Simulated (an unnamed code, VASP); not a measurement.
One calculation of Al2Ru, two programs

```
CELL_PARAMETERS angstrom
-1.58076 1.59698 4.25582
1.54638 -1.54672 4.22454
1.56145 1.52740 -4.23725
ATOMIC_POSITIONS crystal
Al 0.63676 0.68697 0.01611
Al 0.31209 0.36472 0.02644
Ru 0.00039 0.99381 0.02013
```

Change from the starting cell: kmesh displaced: [6, 6, 8] Gamma-centred.

Alike in both runs: task single point; functional PBEsol; k mesh 6 × 6 × 8; occupations gaussian, width 0.1 eV; no spin polarisation.

```csv
,VASP,unnamed code
version,VASP 6.6.1,unnamed code
potentials or method,"VASP PAW PBE potentials, release 64 (Al, Ru_pv)","scalar-relativistic, plane waves, PAW"
plane-wave cutoff (eV),520,420
valence electrons in the cell,20,22
```

The unnamed code gave:

```
gap on the k mesh at the Fermi level (eV)       : 0.03
least direct gap on the mesh (eV)               : 0.44
pressure (GPa)                                  : -0.5
largest component of the traceless stress (GPa) : 4.21
rms of the force components (eV/Å)              : 0.579
```

Q: What did VASP give for the same quantities?

A: gap on the k mesh at the Fermi level (eV): 0.03; least direct gap on the mesh (eV): 0.43; pressure (GPa): -0.4; largest component of the traceless stress (GPa): 4.20; rms of the force components (eV/Å): 0.582.

Atom by atom the forces differ by 0.004 eV/Å (rms over components). The functional is the same, so the differences come from potentials, cutoffs and numerics. The two sets of potentials don't hold the same shells in valence.

Caveats: the PAW data sets were made with another functional, which shifts forces and pressure a little (VASP).

How long it took:

|  | VASP | unnamed code |
| --- | --- | --- |
| wall time | not given | 4.4 s |
| run on | 1 core | 1 thread |
| processor | Intel Xeon Platinum 8259CL (Skylake/Cascade Lake) | Intel Xeon 6975P-C (Granite Rapids) |
| launch command | `mpirun -np 1 vasp_std > vasp.out` | `dft run input.yaml --threads 1 --pin off --max-ram 2560MiB --backend cpu --events-out ev --progress --plain --runs-dir out` |

Each run was timed once on a shared host, so it is rough. A time includes anything else that the run computed. The unnamed code was a development build.
